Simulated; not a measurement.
# Compressing NbIr: a fit and a missing row

NbIr, P4/mmm, a = 2.861 Å, c = 3.870 Å. The structure is a COD entry; whether it is the stable form wasn't checked. The program: r2SCAN, PAW, 500 eV, Γ-centred 14×14×12 mesh on 2 atoms, Gaussian smearing 0.10 eV; no spin polarisation. Shape and atoms are relaxed at each volume; pressure is positive in compression.

```
V (Å³/atom) P (GPa)
     14.890    19.40
     15.365        ?
     15.840     0.00
     16.315    -7.57
     16.791   -14.01
```

Question: Take V0 = 15.840 Å³/atom, fit the third-order Birch–Murnaghan form to the other rows, and predict the missing pressure.

Answer: With the Eulerian strain f = ½[(V0/V)^(2/3) − 1] and y = P/[3f(1 + 2f)^(5/2)], the form is the line y = B0 + 1.5 B0 (B0′ − 4) f. Rows (f, y): 0.02105, 277.1; -0.00975, 271.9; -0.01906, 270.0. Means f = -0.002587, y = 273.00; Σ(Δf)² = 0.0008814, ΣΔfΔy = 0.1542; the slope is their ratio. y = 273.5 + 175.0 f GPa, so B0 = 273.5 GPa and B0′ = 4 + 2 × (175.0)/(3 × 273.5) = 4.43. At V = 15.365, f = 0.01025, y = 275.29 and P = 8.91 GPa. The run gave 8.92 GPa, so the fit is 0.01 GPa too low, within twice the rms miss on the fitted rows (0.005 GPa).

Spin–orbit coupling is left out, which can shift energies with elements as heavy as these.

Wall times with 2 atoms in the input, where recorded: r2SCAN fixed-volume relaxation (4 runs), 73 to 77 s each; r2SCAN cell relaxation, 1.8 min. They ran on one thread of Arm Neoverse V1. Each time covers all that its run computed. The hosts were shared, and the program was a development build.
